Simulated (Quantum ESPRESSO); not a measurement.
## CuCl2: equation of state with PBEsol

CuCl2:

```
Cu Cl
1.0
     4.52065    0.00000    0.00000
     0.00000    4.52065    0.00000
     0.00000    0.00000    4.31771
Cu Cl
1 2
Direct
  0.00000 0.00000 0.00000
  0.00000 0.50000 0.00000
  0.50000 0.00000 0.00000
```

Measurements of this composition are mostly on another form, of space group No. 12.

```
Program             : Quantum ESPRESSO 7.5
Task                : equation of state
Functional          : PBEsol
Potentials or basis : GBRV 1.5 PBEsol
Cutoff              : 762 eV
Density cutoff      : 6095 eV
k mesh              : 6 × 6 × 6
Occupations         : fermi-dirac, width 0.05 eV
Spin                : no spin polarisation
Mixing beta         : 0.5
Most SCF iterations : 120
SCF threshold       : 6e-10 Ry
```

- Equilibrium volume: 28.15 Å³/atom
- Bulk modulus at fixed shape and positions: 40 GPa
- Pressure derivative of the bulk modulus: 4.9

Energy against volume, from the lowest point:
```
volume (Å³/atom)  energy (meV/atom)
          27.648               1.14
          28.236               0.00
          28.824               1.85
          29.413               6.36
          30.001              13.21
          30.589              22.13
          31.177              32.88
```

All runs of the series together: 6.7 min on 2 threads of Intel(R) Xeon(R) Platinum 8375C CPU @ 2.90GHz (Ice Lake), on a shared host.

Caveat: the cell was scaled at fixed shape and fractional positions, which overstates the stiffness of a crystal with free parameters, most of all of layers and chains; this functional lacks dispersion, which binds the layers, so the pressure and a relaxed spacing across them are unreliable; the run has no spin polarisation.
